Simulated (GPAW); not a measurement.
Crystal: BiSb.

```
Bi Sb
1.0
     2.22630    1.28535    3.97515
    -2.22630    1.28535    3.97515
     0.00000   -2.57070    3.97515
Bi Sb
1 1
Direct
  0.23197 0.23197 0.23197
  0.76803 0.76803 0.76803
```

The cell comes from a database or a generator and needn't be the stable form of this composition.

* Program: GPAW 26.7.0
* Task: single point
* Functional: PBE
* Potentials or basis: GPAW PAW data sets (gpaw-data 1.2.1)
* Cutoff: 600 eV
* Basis: pw
* k mesh: 7 × 7 × 7
* Occupations: fermi-dirac, width 0.05 eV
* Spin: no spin polarisation

On this cell: pressure 0.6 GPa; largest force 0.117 eV/Å; band gap on the k mesh 0.28 eV, indirect (least direct gap 0.68 eV).

The same run follows on a disturbed copy (atoms moved at random, drawn with an rms of 0.05 Å):

```
Bi Sb
1.0
     2.22630    1.28535    3.97515
    -2.22630    1.28535    3.97515
     0.00000   -2.57070    3.97515
Bi Sb
1 1
Direct
  0.23141 0.23397 0.22225
  0.76987 0.76399 0.76334
```

Task: What does the disturbed cell give?

Result: The energy moves by +0.8 meV/atom; pressure 0.7 GPa; largest force 0.165 eV/Å; band gap on the k mesh 0.27 eV, indirect (least direct gap 0.68 eV).

Forces on the atoms (eV/Å):
```
Bi   0.056 -0.050  0.147
Sb  -0.056  0.050 -0.147
```

Stress tensor (GPa, compression positive):
```
 0.96 -0.13  0.27
-0.13  0.72 -0.25
 0.27 -0.25  0.31
```

Caveats: spin-orbit coupling is left out, which as a rule narrows the gap of such compounds by several tenths of an eV; an odd mesh through Γ misses points on the zone boundary, where band edges often lie.

Time and hardware: of two timed runs behind this (PBE single point; inputs of 2 atoms), the shorter took 53 s of wall time and the longer 3.5 min, on one thread of Arm Neoverse V1. The hosts were shared with other jobs.
